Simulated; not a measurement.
# Orbital-resolved density of states of YB$_{2}$

```
CELL_PARAMETERS angstrom
3.30420 0.00000 0.00000
-1.65210 2.86152 0.00000
0.00000 0.00000 3.84650
ATOMIC_POSITIONS crystal
Y 0.00000 0.00000 0.00000
B 0.33333 0.66667 0.50000
B 0.66667 0.33333 0.50000
```

Atom numbers follow the list: Y1, B2, B3.

The geometry is COD entry 1510853, unchecked; take it as a test cell.

Spin polarisation is left out, and whether a magnetic state lies lower isn't shown here.

Computed with DFT, PBEsol, all-electron LAPW, scalar-relativistic.

The runs use a Γ-centred 11×11×9 k mesh, Fermi–Dirac smearing of 0.03 eV, basis error target 1 meV/atom, no spin polarisation.

States per eV for one atom of each kind, in 0.4 eV bins named by their centres, from the Fermi level, projected on a minimal set of Löwdin-orthogonalised atomic shells; orbitals are real harmonics on the Cartesian axes, equal curves share a column, and empty bins are left out, as is all above 2.7 eV, near the top of the computed bands.

Y1 4d:

```
# E all dz2 dxz=dyz dx2-y2=dxy
-9.9 0.01 0.01 0.00 0.00
-9.5 0.02 0.01 0.00 0.00
-9.1 0.05 0.01 0.02 0.00
-8.7 0.10 0.01 0.04 0.00
-8.3 0.16 0.01 0.07 0.00
-7.9 0.22 0.01 0.10 0.01
-7.5 0.14 0.01 0.06 0.01
-7.1 0.07 0.01 0.02 0.01
-6.7 0.02 0.00 0.00 0.00
-6.3 0.06 0.01 0.01 0.01
-5.9 0.13 0.01 0.03 0.03
-5.5 0.10 0.01 0.03 0.02
-5.1 0.09 0.00 0.02 0.02
-4.7 0.08 0.01 0.02 0.02
-4.3 0.10 0.02 0.02 0.02
-3.9 0.12 0.03 0.02 0.02
-3.5 0.13 0.04 0.02 0.02
-3.1 0.15 0.04 0.04 0.02
-2.7 0.25 0.04 0.08 0.03
-2.3 0.25 0.04 0.08 0.03
-1.9 0.55 0.06 0.16 0.09
-1.5 0.59 0.08 0.15 0.11
-1.1 0.27 0.02 0.05 0.08
-0.7 0.58 0.04 0.04 0.23
-0.3 0.65 0.10 0.05 0.23
0.1 0.66 0.20 0.04 0.18
0.5 0.56 0.20 0.04 0.14
0.9 0.36 0.13 0.03 0.09
1.3 0.17 0.06 0.01 0.05
1.7 0.14 0.04 0.01 0.04
2.1 0.24 0.08 0.03 0.05
2.5 0.46 0.18 0.05 0.09
```

B2 2p:

```
# E all pz px=py
-9.9 0.01 0.00 0.00
-9.5 0.02 0.00 0.01
-9.1 0.04 0.00 0.02
-8.7 0.07 0.00 0.04
-8.3 0.09 0.00 0.05
-7.9 0.12 0.00 0.06
-7.5 0.10 0.00 0.05
-7.1 0.07 0.00 0.03
-6.7 0.02 0.00 0.01
-6.3 0.08 0.00 0.04
-5.9 0.20 0.00 0.10
-5.5 0.18 0.00 0.09
-5.1 0.14 0.00 0.07
-4.7 0.13 0.02 0.06
-4.3 0.17 0.03 0.07
-3.9 0.23 0.07 0.08
-3.5 0.28 0.08 0.10
-3.1 0.38 0.06 0.16
-2.7 0.54 0.15 0.20
-2.3 0.47 0.14 0.16
-1.9 0.70 0.39 0.15
-1.5 0.83 0.43 0.20
-1.1 0.37 0.13 0.12
-0.7 0.50 0.32 0.09
-0.3 0.25 0.16 0.04
0.1 0.15 0.10 0.02
0.5 0.10 0.07 0.02
0.9 0.06 0.04 0.01
1.3 0.03 0.02 0.00
1.7 0.03 0.02 0.00
2.1 0.06 0.04 0.01
2.5 0.14 0.10 0.02
```

B2 2s:

```
# E all
-10.3 0.03
-9.9 0.06
-9.5 0.09
-9.1 0.16
-8.7 0.20
-8.3 0.19
-7.9 0.21
-7.5 0.16
-7.1 0.10
-6.7 0.03
-6.3 0.06
-5.9 0.13
-5.5 0.11
-5.1 0.08
-4.7 0.06
-4.3 0.05
-3.9 0.05
-3.5 0.03
-3.1 0.03
-2.7 0.04
-2.3 0.03
-1.9 0.02
-1.5 0.02
-1.1 0.01
-0.7 0.01
2.5 0.01
```

Time and hardware: the run behind this (3 atoms in its input) took 26 s (wall time) on one thread of Arm Neoverse V1, with a peak memory of 0.36 GiB. Command: `dft run input.yaml --threads 1 --pin off --max-ram 4096MiB --backend cpu --events-out ev --progress --plain --runs-dir out`. The host was shared, so the time is rough. The program was a development build.
